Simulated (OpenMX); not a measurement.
LuP:

```
Lu P
1.0
     0.00000    2.76186    2.76186
     2.76186    0.00000    2.76186
     2.76186    2.76186    0.00000
Lu P
1 1
Direct
  0.00000 0.00000 0.00000
  0.50000 0.50000 0.50000
```

The cell comes from a database or a generator and needn't be the stable form of this composition.

| Property | Result |
| --- | --- |
| Program | OpenMX 3.8.5 |
| Task | single point |
| Functional | PBE |
| Potentials or basis | OpenMX 2013 PBE set, Lu8.0-s3p2d2f1, P7.0-s2p2d1f1, grid cutoff 300 Ry |
| k mesh | 9 × 9 × 9 |
| Occupations | fermi-dirac, width 0.05 eV |
| Spin | no spin polarisation |

On this cell: pressure 2.5 GPa; largest force zero by symmetry; band gap on the k mesh none (metal or under the smearing width).

The same run follows on a disturbed copy (atoms moved at random, drawn with an rms of 0.05 Å):

```
Lu P
1.0
     0.00000    2.76186    2.76186
     2.76186    0.00000    2.76186
     2.76186    2.76186    0.00000
Lu P
1 1
Cartesian
  0.0574 -0.0073 -0.0452
  2.7556 2.7250 2.7367
```

Problem. What changes?

Solution. The energy (extrapolated to zero smearing) moves by +8.4 meV/atom; pressure 2.8 GPa; largest force 0.454 eV/Å; band gap on the k mesh none (metal or under the smearing width).

Forces in eV/Å, atoms in the order of the input:
```
Lu  -0.396 -0.181  0.126
P    0.397  0.181 -0.124
```

Caveats: the real-space grid is coarse for these elements, which adds noise of up to some 20 meV/atom to energies and shifts forces, pressures and volumes; the basis of atomic orbitals isn't converged, which shifts pressures, moduli and gaps.

Time and hardware: two timed runs behind this (PBE single point; inputs of 2 atoms) took 1.9 min of wall time each, on one thread of Arm Neoverse V1. Launch command: `openmx LuP.dat -nt 1 > LuP.std`. The hosts were shared with other jobs, which can slow a run.
